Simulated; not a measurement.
# NbC (Niobocarbide) under changes of volume

One of the cells (11.158 Å³/atom); the others are scaled copies at fixed shape and fractional positions:

```
Nb C
1.0
     0.00000    2.23455    2.23455
     2.23455    0.00000    2.23455
     2.23455    2.23455    0.00000
Nb C
1 1
Direct
  0.00000 0.00000 0.00000
  0.50000 0.50000 0.50000
```

| Quantity | Value |
| --- | --- |
| Program | unnamed code |
| Functional | HF |
| Potentials or basis | built-in PAW |
| Cutoff | 420 eV (not typed: the program's choice for these potentials) |
| k mesh | 5 × 5 × 5 |
| Occupations | fermi-dirac, width 0.05 eV |
| Spin | no spin polarisation |

```csv
volume (Å³/atom),energy over the lowest point (meV/atom),pressure (GPa)
10.488,?,?
10.711,37.18,21.0
10.934,13.94,12.5
11.158,1.94,4.9
11.381,0.00,-2.1
11.604,7.29,-8.4
11.827,22.99,-14.1
```

**Question.** What does the run at 10.488 Å³/atom give?

**Answer.** Energy over the lowest point 72.79 meV/atom; pressure 30.3 GPa.

Worked out: A Birch-Murnaghan fit of order 3 (a polynomial in V^(-2/3)) to the other rows has its minimum at 11.31 Å³/atom with B0 = V·E''(V) = 345 GPa and B' = 3.8. It gives 72.62 meV/atom at 10.488 Å³/atom, against the run's 72.79, and -dE/dV = 30.2 GPa, against 30.3.

Energies are extrapolated to zero smearing.

Caveats: all runs use coarse meshes; the PAW data sets come from PBE, with cores solved anew for the run's functional, which leaves a small shift of forces and pressure; the thresholds are loose for stress.

Time and hardware: 7 timed runs behind this (HF single point; inputs of 2 atoms) needed 9.6 to 13 s of wall time each (median 11 s), on 2 threads of AMD EPYC 7B13 (Zen 3). Launch command: `dft run input.yaml --threads 2 --pin off --max-ram 5632MiB --backend cpu --events-out ev --progress --plain --runs-dir out`. The hosts were shared with other jobs. The program was a development build.
